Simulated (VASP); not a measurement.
Runs of VASP 6.6.1 on Zr8SeO15 (a cell with a defect). The cell holds a defect, 24 atoms: a = 7.199 Å, b = 7.199 Å, c = 7.199 Å, α = 60.00°, β = 60.00°, γ = 60.00°. 

```tsv
task	potentials or basis	spin	cell	gap on the mesh (eV)	pressure (GPa)	largest force (eV/Å)
relaxation of the atoms	VASP PAW PBE potentials, release 64 (Zr_sv, Se, O)	off	atoms relaxed	2.58	23.5	-
single point	VASP PAW PBE potentials, release 64 (Zr_sv, Se, O)	off	F-43m, 10.99 Å³/atom	2.59	23.5	(d)
electric field gradients	VASP PAW PBE potentials, release 64 (Sc_sv, Zr_sv, O)	collinear, typed start	Fm-3m, 10.99 Å³/atom	none	3.7	(c)
electric field gradients	VASP PAW PBE potentials, release 64 (Zr_sv, Se, O)	off	F-43m, 10.99 Å³/atom	(a)	23.8	8.59
single point	VASP PAW PBE potentials, release 64 (Sn_d, Zr_sv, O)	off	Fm-3m, 10.99 Å³/atom	(b)	4.6	0.02
```

Alike in all rows: level PBE; k mesh 3 × 3 × 3; cutoff (eV) 520; smearing fermi-dirac 0.01 eV.

**Question.** Fill in the values left out.

**Answer.** (a) 2.72; (b) 2.14; (c) 0.43; (d) 0.03.

Caveats: so large a pressure means that the cell lies far from this level's equilibrium, or that cutoff or potentials fall short (some runs); spin-orbit coupling is left out, which moves the levels of the heavy elements (some runs).

A k mesh can miss the band edges, and the runs leave out spin-orbit coupling on Se, Zr.

A gap of «none» marks a metal or a gap under the smearing width.

Not every run made on this cell is shown here.

Run times: 5 timed runs behind this (inputs of 24 atoms) needed 5.4 to 62 min of wall time each (median 9.1 min), on one MPI rank of various Intel Xeon processors. For example: PBE single point (2 runs), 5.4 to 8.4 min each; PBE relaxation, 62 min. Launch command: `mpirun -np 1 vasp_std > vasp.out`. This isn't a like-for-like benchmark. The hosts were shared with other jobs.
